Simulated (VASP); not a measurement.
Crystal: NbIr.

```
Ir Nb
1.0
     2.85035    0.00000    0.00000
     0.00000    2.85035    0.00000
     0.00000    0.00000    3.86100
Ir Nb
1 1
Direct
  0.00000 0.00000 0.00000
  0.50000 0.50000 0.50000
```

| Item | Value |
| --- | --- |
| Program | VASP 6.6.1 |
| Task | relaxation of cell and atoms |
| Functional | vdW-DF2 |
| Potentials or basis | VASP PAW PBE potentials, release 64 (Ir, Nb_sv) |
| Cutoff | 600 eV |
| k mesh | 9 × 9 × 7 |
| Occupations | fermi-dirac, width 0.05 eV |
| Spin | no spin polarisation |

At the start: pressure 25.2 GPa; volume 15.68 Å³/atom.

Question: How do energy, volume and symmetry change on relaxing?

Answer: Over 13 steps the energy falls by 110.9 meV/atom and the volume is 17.23 Å³/atom (+9.8 %); space group P4/mmm (No. 123, to 0.05 Å).

Step by step:
```
step  energy change (eV)  largest force (eV/Å)  pressure (GPa)  volume (Å³)
   1              0.0000                0.0000           25.15        31.37
   2              0.8889                0.0000          -29.52        43.93
   3             -0.2200                0.0000           -1.83        34.75
   4             -0.2218                0.0000           -0.28        34.49
   5             -0.2218                0.0000            0.14        34.42
   6             -0.2218                0.0000            0.15        34.43
   7             -0.2218                0.0000            0.18        34.43
   8             -0.2218                0.0000           -0.03        34.45
   9             -0.2218                0.0000            0.01        34.44
  10             -0.2218                0.0000            0.05        34.45
  11             -0.2218                0.0000            0.07        34.45
  12             -0.2218                0.0000            0.02        34.45
  13             -0.2218                0.0000           -0.01        34.45
```

Final structure:
```
CELL_PARAMETERS angstrom
2.93925 0.00000 0.00000
0.00000 2.93925 0.00000
0.00000 0.00000 3.98808
ATOMIC_POSITIONS crystal
Ir 0.00000 0.00000 0.00000
Nb 0.50000 0.50000 0.50000
```

Caveat: the PAW data sets were made with another functional, which shifts forces and pressure a little.

Cost: the vdW-DF2 cell relaxation behind this (2 atoms in its input) took 5.4 min of wall time on one MPI rank of Intel Xeon Platinum 8488C (Sapphire Rapids). Launch command: `mpirun -np 1 vasp_std > vasp.out`. The host was shared with other jobs.
